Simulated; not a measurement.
**ZnPt: a sublattice moved along a line**

Theory: DFT PBEsol, scalar-relativistic, plane waves, PAW. Settings: plane waves to 420 eV, k-mesh 16×16×14 (Γ-centred), Gaussian smearing 0.15 eV. Spin–orbit coupling is left out, which can shift energies with elements as heavy as these. No spin polarisation. Energies are free energies at this smearing, counted from the undisturbed cell; pressure is positive in compression.

The undisturbed cell (as given, not relaxed at this level; it stands at -5.9 GPa, and it needn't be the usual structure):

```
Zn Pt
1.0
     2.86400    0.00000    0.00000
     0.00000    2.86400    0.00000
     0.00000    0.00000    3.51000
Zn Pt
1 1
Direct
  0.50000 0.50000 0.50000
  0.00000 0.00000 0.00000
```

Every Pt atom is moved by x along the Cartesian unit vector (0.707, 0.707, 0.000); the cell and all other atoms stay fixed. The cell is metallic on the mesh throughout.

```csv
x (Å),ΔE (meV/cell),force along x on the moved atoms (eV/Å),pressure (GPa)
-0.1000,19.6,0.40,-5.3
-0.0500,4.9,0.20,-5.7
0.0000,0.0,0.00,-5.9
0.0250,?,-0.10,?
0.0750,11.0,-0.29,-5.5
```

(1) Give the withheld values.

Results:

(1) ΔE (meV/cell) at x (Å) = 0.0250: 1.2; pressure (GPa) at x (Å) = 0.0250: -5.8.

Timing: 5 of the runs behind this (PBEsol single point; inputs of 2 atoms) took 10 to 26 s of wall time each (median 26 s), on one thread of Arm Neoverse V2 (where recorded). Some hosts were shared, so the times are rough. The program was a development build.
